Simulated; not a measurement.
## Cr: the effect of fixed moment

Crystal: Cr.

```
CELL_PARAMETERS angstrom
1.14705 -2.46703 0.00000
1.14705 2.46703 0.00000
0.00000 0.00000 4.06431
ATOMIC_POSITIONS crystal
Cr 0.87053 0.12947 0.75000
Cr 0.12947 0.87053 0.25000
```

This isn't the form of Cr at room conditions, which is bcc.

Alike in all runs:

```yaml
Program: an electronic-structure code
Task: single point
Functional: PBEsol
Potentials_or_basis: built-in PAW
Cutoff: "420 eV (not typed: the program's choice for these potentials)"
k_mesh: 11 × 11 × 6
Occupations: fermi-dirac, width 0.05 eV
```

**Question.** One run gave: energy over the lowest run 1646.8 meV/atom; pressure 54.0 GPa; largest force 0.67 eV/Å. Which fixed moment did it use?
A. 3
B. 6
C. 1.5
D. 12
E. 4.5

**Answer.** B.

| fixed moment | spin | starting moments | energy over the lowest run (meV/atom) | pressure (GPa) | largest force (eV/Å) |
| --- | --- | --- | --- | --- | --- |
| 0 | collinear spin, program default start | - | 0.0 | -2.0 | 0.18 |
| 1.5 | collinear spin, ferromagnetic start | [0.75, 0.75] μB | 107.9 | 1.5 | 0.26 |
| 3 | collinear spin, ferromagnetic start | [1.5, 1.5] μB | 438.8 | 12.3 | 0.42 |
| 4.5 | collinear spin, ferromagnetic start | [2.25, 2.25] μB | 941.1 | 29.6 | 0.47 |
| 6 | collinear spin, ferromagnetic start | [3.0, 3.0] μB | 1646.8 | 54.0 | 0.67 |
| 7.5 | collinear spin, ferromagnetic start | [3.75, 3.75] μB | 2531.2 | 84.1 | 0.69 |
| 9 | collinear spin, ferromagnetic start | [4.5, 4.5] μB | 3749.3 | 119.2 | 0.70 |
| 12 | collinear spin, ferromagnetic start | [6.0, 6.0] μB | 8639.6 | 205.8 | 1.07 |

Caveats: the total moment is fixed, so each spin has its own Fermi level; the PAW data sets come from PBE, with cores solved anew for the run's functional, which leaves a small shift of forces and pressure; the thresholds are loose for stress; the pressure on the cell as given is tens of GPa (some runs); forces of over 1 eV/Å show positions far from the minimum, so gaps and moduli don't describe the material at rest (some runs).

Time and hardware: 8 timed runs behind this (PBEsol single point; inputs of 2 atoms) took 2.5 to 7.7 s of wall time each (median 5.3 s), on 2 threads of Arm Neoverse V1. Launch command: `dft run input.yaml --threads 2 --pin off --max-ram 5632MiB --backend cpu --events-out ev --progress --plain --runs-dir out`. The hosts were shared, and the program was a development build.
